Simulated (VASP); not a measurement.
# Be: molecular dynamics of the melt, by tags of the pair correlation

Be, P6_3/mmc (no. 194), 36 atoms in the cell. PBEsol, molecular dynamics; PAW potentials Be (PBE set).

| Tags of the pair correlation | Mean pressure (GPa) | Mean temperature (K) | Spread of the conserved energy (meV/atom) | Rise of the mean potential energy above the start (meV/atom) | Electronic steps per ionic step after the first | Time (s) |
|---|---|---|---|---|---|---|
| defaults | 3.60 | 1863 | 1.59 | -104.8 | 4.0 | 1601 |
| NBLOCK 5, KBLOCK 20 | 3.60 | 1863 | 1.59 | -104.8 | 4.0 | 1598 |

Limits: 400 fs of 36 atoms are too short for converged averages.

## Input of the first row

INCAR.step1:
```
GGA = PS ; PREC = Normal
ENCUT = 330 ; EDIFF = 1E-5
NELMIN = 4 ; NELM = 60
ALGO = Fast ; LREAL = Auto
LASPH = T ; ISMEAR = -1
SIGMA = 0.161 ; ISYM = 0
LWAVE = F ; LCHARG = F
IBRION = 0 ; POTIM = 1.0
ISIF = 2 ; RANDOM_SEED = 92907 0 0
NSW = 150 ; TEBEG = 3060
TEEND = 3060 ; MDALGO = 0
SMASS = -1 ; NBLOCK = 5
KPAR = 4 ; NCORE = 2
```

INCAR.step2, as INCAR.step1 but for:
```
- NSW = 150
- TEEND = 3060
+ NSW = 100
+ TEEND = 1870
```

INCAR.step3, as INCAR.step2 but for:
```
- NSW = 100
- TEBEG = 3060
- MDALGO = 0
- SMASS = -1
- NBLOCK = 5
+ NSW = 400
+ TEBEG = 1870
+ MDALGO = 2
+ SMASS = 0
```

KPOINTS:
```
k-points
0
Monkhorst-Pack
  2 2 2
```

POSCAR.step1:
```
Be
1.0
    7.1409713201      0.0000000000      0.0000000000
   -3.5704856601      6.1842625710      0.0000000000
    0.0000000000      0.0000000000      7.4664652068
Be
36
Direct
    0.2222222222      0.1111111111      0.3750000000
    0.2222222222      0.1111111111      0.8750000000
    0.2222222222      0.4444444444      0.3750000000
    0.2222222222      0.4444444444      0.8750000000
    0.2222222222      0.7777777778      0.3750000000
    0.2222222222      0.7777777778      0.8750000000
    0.5555555556      0.1111111111      0.3750000000
    0.5555555556      0.1111111111      0.8750000000
    0.5555555556      0.4444444444      0.3750000000
    0.5555555556      0.4444444444      0.8750000000
    0.5555555556      0.7777777778      0.3750000000
    0.5555555556      0.7777777778      0.8750000000
    0.8888888889      0.1111111111      0.3750000000
    0.8888888889      0.1111111111      0.8750000000
    0.8888888889      0.4444444444      0.3750000000
    0.8888888889      0.4444444444      0.8750000000
    0.8888888889      0.7777777778      0.3750000000
    0.8888888889      0.7777777778      0.8750000000
    0.1111111111      0.2222222222      0.1250000000
    0.1111111111      0.2222222222      0.6250000000
    0.1111111111      0.5555555556      0.1250000000
    0.1111111111      0.5555555556      0.6250000000
    0.1111111111      0.8888888889      0.1250000000
    0.1111111111      0.8888888889      0.6250000000
    0.4444444444      0.2222222222      0.1250000000
    0.4444444444      0.2222222222      0.6250000000
    0.4444444444      0.5555555556      0.1250000000
    0.4444444444      0.5555555556      0.6250000000
    0.4444444444      0.8888888889      0.1250000000
    0.4444444444      0.8888888889      0.6250000000
    0.7777777778      0.2222222222      0.1250000000
    0.7777777778      0.2222222222      0.6250000000
    0.7777777778      0.5555555556      0.1250000000
    0.7777777778      0.5555555556      0.6250000000
    0.7777777778      0.8888888889      0.1250000000
    0.7777777778      0.8888888889      0.6250000000
```

Commands (each step's output is kept before the next begins):
```
cat potpaw_PBE.64/Be/POTCAR > POTCAR
cp INCAR.step1 INCAR
cp POSCAR.step1 POSCAR
mpirun -np 8 vasp_std > vasp.out
cp CONTCAR POSCAR
cp INCAR.step2 INCAR
mpirun -np 8 vasp_std > vasp.out
cp CONTCAR POSCAR
cp INCAR.step3 INCAR
mpirun -np 8 vasp_std > vasp.out
```

Changes of the last row against the first:
```
(step 3)
+ NBLOCK = 5
+ KBLOCK = 20
```

VASP 6.6.1 took 1601 s on 8 cores (Intel Xeon 6975P-C (Granite Rapids)), a shared host.
